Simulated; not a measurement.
# Does this entry for LiTaWO6 lie near equilibrium?

The cell is a computed structure from the Materials Project (it need not be an observed phase).

Space group P4_122 (No. 91); a = 7.4435, c = 10.4481 Å.

| site | Wyckoff | site symmetry | x | y | z |
| --- | --- | --- | --- | --- | --- |
| Li | 4b | .2. | 0.5000 | 0.1371 | 0.0000 |
| Ta | 4b | .2. | 0.5000 | 0.7412 | 0.0000 |
| W | 4a | .2. | 0.0000 | 0.7479 | 0.0000 |
| O13 | 4c | ..2 | 0.5598 | 0.5598 | 0.8750 |
| O14 | 4c | ..2 | 0.9290 | 0.9290 | 0.8750 |
| O15 | 8d | 1 | 0.5651 | 0.9465 | 0.8790 |
| O17 | 8d | 1 | 0.7431 | 0.2450 | 0.8095 |

One atom of each set is listed.

Level of theory: DFT, PBE, plane waves and PAW, scalar-relativistic, 420 eV cutoff, Γ-centred 3×3×2 k-points, Fermi–Dirac smearing 0.02 eV.

(1) Do the atoms and the cell lie near the calculated equilibrium?

Answers

(1) Not quite. The largest force is 0.57 eV/Å, on atom 17 (O: 1 W at 1.93 Å, 1 Ta at 2.00 Å, angle 143°; also 1 Li at 2.81 Å), and the pressure is -2.9 GPa. Relaxing the atoms is still advisable, since electric field gradients respond to shifts of a few hundredths of an ångström.

The run behind this (36 atoms in its input) needed 3.1 min of wall time on one thread of Arm Neoverse N1. Command: `dft run input.yaml --threads 1 --pin off --max-ram 2560MiB --backend cpu --events-out ev --progress --plain --runs-dir out`. The host was shared, so the time is rough. The program was a development build.
